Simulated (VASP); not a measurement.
Write the native input for VASP 6.6.1 that does the following.

| Item | Value |
| --- | --- |
| Task | relaxation of cell and atoms |
| Functional | PBE |
| Dispersion | D3(BJ) |
| Potentials or basis | VASP PAW PBE potentials, release 64 (Te, Hf_pv) |
| Cutoff | 600 eV |
| k mesh | 9 × 9 × 1 |
| Occupations | gaussian, width 0.03 eV |
| Spin | no spin polarisation |
| Further INCAR settings | ALGO = Normal; EDIFF = 1e-06; IBRION = 2; EDIFFG = -0.01; NSW = 90; ISIF = 3 |

The structure of HfTe2 lies in POSCAR:

```
HfTe2
1.0
    3.9924001500      0.0000000000      0.0000000000
   -1.9962000800      3.4575199500      0.0000000000
    0.0000000000      0.0000000000     28.5105784500
Te Hf
4 2
Direct
    0.6666666700      0.3333333400      0.3156723000
    0.3333333300      0.6666666600      0.4376696800
    0.6666666700      0.3333333400      0.5623303200
    0.3333333300      0.6666666600      0.6843277000
    0.0000000000      0.0000000000      0.3766709900
    0.0000000000      0.0000000000      0.6233290100
```

One way to write it, as run:

INCAR

```
PREC = Accurate
ENCUT = 600
EDIFF = 1E-6
ISMEAR = 0
SIGMA = 0.03
LREAL = F
LASPH = T
NELM = 80
ALGO = Normal
ISIF = 3
LWAVE = F
LCHARG = F
GGA = PE
IVDW = 12
IBRION = 2
NSW = 90
EDIFFG = -0.01
LATTICE_CONSTRAINTS = .TRUE. .TRUE. .FALSE.
KPAR = 2
```

KPOINTS

```
Automatic mesh
0
Gamma
  9 9 1
```

Potentials or basis: VASP PAW PBE potentials, release 64 (Te, Hf_pv).

Command:

```bash
$ cat potpaw_PBE.64/Te/POTCAR potpaw_PBE.64/Hf_pv/POTCAR > POTCAR
$ mpirun -np 2 vasp_std > vasp.out
```

It gave:

```yaml
Relaxed_volume: 62.58 Å³/atom
Relaxed_cell: a = 3.900 Å, b = 3.900 Å, c = 28.511 Å, α = 90.00°, β = 90.00°, γ = 120.00°
Space_group_after_relaxing_to_0.05_Å: P-3m1 (No. 164)
Energy_gained_by_relaxing: 17.7 meV/atom
Ionic_steps: 28
Largest_force_after_relaxing: 0.010 eV/Å
Band_gap_on_the_k_mesh: none (metal or under the smearing width)
Dispersion_energy_per_atom: -0.377 eV
```

It took 17 min on 2 MPI ranks on Intel(R) Xeon(R) Platinum 8559C (Emerald Rapids), with other jobs on the host, peak memory 0.68 GiB a rank.
